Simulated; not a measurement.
Crystal: FeNi (Tetrataenite).

```
Ni Fe
1.0
     2.53300    0.00000    0.00000
     0.00000    2.53300    0.00000
     0.00000    0.00000    3.58200
Ni Fe
1 1
Direct
  0.50000 0.50000 0.50000
  0.00000 0.00000 0.00000
```

Base run:

- Program: an electronic-structure code
- Functional: PBEsol
- Potentials or basis: all-electron LAPW, non-relativistic
- Cutoff: 298 eV (chosen from the basis error)
- Basis error allowed: 0.001 eV/atom
- k mesh: 10 × 10 × 8
- Occupations: fermi-dirac, width 0.05 eV
- Spin: collinear spin, ferromagnetic start
- Starting moments: [1.0, 3.0] μB

Its results: pressure -8.0 GPa; net moment 3.29 μB per cell; site moments Ni +0.65; Fe +2.71 μB.

Task: The run is repeated on the same cell with these changes: potentials or basis from all-electron LAPW, non-relativistic to all-electron LAPW, scalar-relativistic. What comes out?

Result: Pressure -11.6 GPa; net moment 3.31 μB per cell; site moments Ni +0.66; Fe +2.71 μB.

Two timed runs behind this (PBEsol band structure; inputs of 2 atoms) took 2.5 min of wall time each, on 2 threads of Intel Xeon at 2.5 GHz (Skylake/Cascade Lake). The hosts were shared, so the times are rough. The program was a development build.
